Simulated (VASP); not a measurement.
Crystal: LiAu.

```
Li Au
1.0
     3.08395    0.00000    0.00000
     0.00000    3.08395    0.00000
     0.00000    0.00000    3.08395
Li Au
1 1
Direct
  0.00000 0.00000 0.00000
  0.50000 0.50000 0.50000
```

The cell comes from a database or a generator and needn't be the stable form of this composition.

* Program: VASP 6.6.1
* Task: relaxation of cell and atoms
* Functional: PBE
* Potentials or basis: VASP PAW PBE potentials, release 64 (Li_sv, Au)
* Cutoff: 600 eV
* k mesh: 18 × 18 × 18
* Occupations: gaussian, width 0.1 eV
* Spin: no spin polarisation

At the start: pressure 2.4 GPa; volume 14.67 Å³/atom.

**Question.** How do energy, volume and symmetry change on relaxing?

**Answer.** Over 3 steps the energy falls by 4.1 meV/atom and the volume is 15.25 Å³/atom (+4.0 %); space group Pm-3m (No. 221, to 0.05 Å).

The path:
```csv
step,energy change (eV),largest force (eV/Å),pressure (GPa),volume (Å³)
1,0.0000,0.0000,2.39,29.33
2,-0.0080,0.0000,0.42,30.27
3,-0.0083,0.0000,-0.01,30.50
```

Final structure:
```yaml
crystal:
  lattice:
    - [3.12423, 0.00000, 0.00000]
    - [0.00000, 3.12423, 0.00000]
    - [0.00000, 0.00000, 3.12423]
  atoms:
    - { symbol: Li, position: [0.00000, 0.00000, 0.00000] }
    - { symbol: Au, position: [0.50000, 0.50000, 0.50000] }
```

Caveat: the cutoff is under 1.25 times the usual one of these potentials, so pressure, stress and relaxed cells hold a basis-set (Pulay) error.

Cost: the PBE cell relaxation behind this (2 atoms in its input) took 1.7 min of wall time on one MPI rank of Intel Xeon 6975P-C (Granite Rapids). Command: `mpirun -np 1 vasp_std > vasp.out`. The host was shared, so the time is rough.
